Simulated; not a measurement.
## LiPb: strain energy, fitted

LiPb, Pm-3m, a = 3.545 Å. The structure is a COD entry; whether it is the stable form wasn't checked. The program: r2SCAN, PAW, 500 eV, Γ-centred 14×14×14 mesh on 2 atoms, Gaussian smearing 0.10 eV; no spin polarisation. Series: biaxial strain in the a-b plane, c and atoms relaxed; x is the strain in per cent. y is the free energy over the unstrained cell, V0 = 22.271 Å³/atom.

| x (%) | y (meV/atom) |
| --- | --- |
| -3.0 | ? |
| -2.0 | 3.03 |
| -1.0 | 0.56 |
| 0.0 | 0.00 |
| 1.0 | 0.90 |
| 2.0 | 3.52 |
| 3.0 | 7.60 |

Problem. Fit y = c2 x² + c3 x³ to the other rows, turn c2 into a modulus, and predict the missing energy.

Solution. Least squares on the rows shown. y = 0.7957 x² + 0.01876 x³. In eV per unit strain² c2 is 7.957; M is the biaxial modulus (E = M V0 ε²): 7.957 × 160.2 / (22.271) = 57 GPa. The unstrained cell keeps some stress along the strain, worth a slope of 0.29 meV/atom per %, which the form leaves out. With a term in x⁴ added, the coefficient of x² becomes 0.8488, 7 % more, which shows how far this figure hangs on the form. At x = -3.0 the fit asked for gives 6.65 meV/atom. The run gave 7.43 meV/atom, so the fit is 0.78 meV/atom too low, 10 % of the span of the series, against an rms of 0.14 meV/atom on the fitted rows. The row lies outside the fitted range. With a term in x⁴ added, a fit to the same known rows predicts 6.01 meV/atom, further off still.

Spin–orbit coupling is left out, which can shift energies with elements as heavy as these.

Wall-clock times with 2 atoms in the input, where recorded: r2SCAN single point, 11 s on one thread of Arm Neoverse V1; r2SCAN cell relaxation (6 runs), 31 to 48 s each on one thread of virtual AMD Turin (Zen 5). Launch command: `dft run input.yaml --threads 1 --pin off --max-ram 2560MiB --backend cpu --events-out ev --progress --plain --runs-dir out`. Each time covers all that its run computed. The hosts were shared, and the program was a development build.
